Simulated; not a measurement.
A 5-atom cell of CdO₂H₂ (P-3m1) from a materials database, relaxed with r2SCAN+rVV10. The symmetry is P-3m1 (No. 164, trigonal); conventional cell a = 3.502 Å, c = 4.569 Å, 9.71 Å³ an atom. Cd is surrounded by 6 O at 2.30 Å; H is surrounded by 1 O at 0.97 Å; O is surrounded by 1 H at 0.97 Å and 3 Cd at 2.30 Å.

The axes x, y and z are those of this cell:
```xyz
5
Lattice="3.0297 -1.7510 0.1373 3.0297 1.7510 0.1373 -0.2070 0.0000 4.5644" Properties=species:S:1:pos:R:3 pbc="T T T"
Cd    3.0297    1.5295    0.1373
H     1.9066   -0.2214    2.5877
H     3.9458   -0.2214    2.2513
O     1.8628   -0.2214    3.5523
O     3.9896   -0.2214    1.2867
```

Unstrained: With PBE the valence top lies at M and the conduction bottom at Γ, 1.780 eV higher; the smallest vertical gap, at Γ, is 2.152 eV. With r2SCAN the valence top lies at M and the conduction bottom at Γ, 2.305 eV higher; the smallest vertical gap, at Γ, is 2.686 eV. The HSE06 gap is indirect, 3.429 eV (M to Γ), below the direct gap of 3.848 eV at Γ. Meshes: PBE 12×12×6, r2SCAN 12×12×6, HSE06 6×6×4. Strains are changes of length per length, and xy shears are angles. After each strain the atoms were relaxed again with r2SCAN+rVV10 in this cell and within any symmetry left, so distortions that break it or need a larger cell weren't tested; points keep the names that they have in the unstrained zone. No spin polarisation and no zero-point or thermal motion.

Q: Estimate what uniaxial -0.34 % along x, other directions held does to the gap.

A: PBE: the gap goes from 1.780 to 1.784 eV (+0.005 eV). r2SCAN: the gap goes from 2.305 to 2.311 eV (+0.006 eV). HSE06: the gap goes from 3.429 to 3.435 eV (+0.006 eV).

Q: Estimate what isotropic -0.35 % on every length does to the gap.

A: PBE: the gap goes from 1.780 to 1.792 eV (+0.013 eV). r2SCAN: the gap goes from 2.305 to 2.320 eV (+0.015 eV). HSE06: the gap goes from 3.429 to 3.444 eV (+0.016 eV).

Q: Apply xy shear, engineering strain (angle) +5.36 %. How far does the gap move, against the unstrained cell?

A: PBE: the gap goes from 1.780 to 1.726 eV (-0.053 eV). r2SCAN: the gap goes from 2.305 to 2.250 eV (-0.055 eV). HSE06: the gap goes from 3.429 to 3.372 eV (-0.056 eV).

The runs are scalar-relativistic, without spin-orbit coupling.

The meshes of the hybrids are coarse, so their gaps aren't converged to the digits shown.

Wall time of the runs with 5 atoms in the input: PBE single point (4 runs), 4.1 to 7.4 s each; r2SCAN single point (4 runs), 9.7 to 17 s each; HSE06 single point (4 runs), 46 to 59 s each. They ran on 4 threads of Arm Neoverse V1. Launch command: `dft run input.yaml --threads 4 --pin off --max-ram 4608MiB --backend cpu --events-out ev --progress --plain --runs-dir out`. Each time covers all that its run computed. The hosts were shared, so the times are rough. The program was a development build.
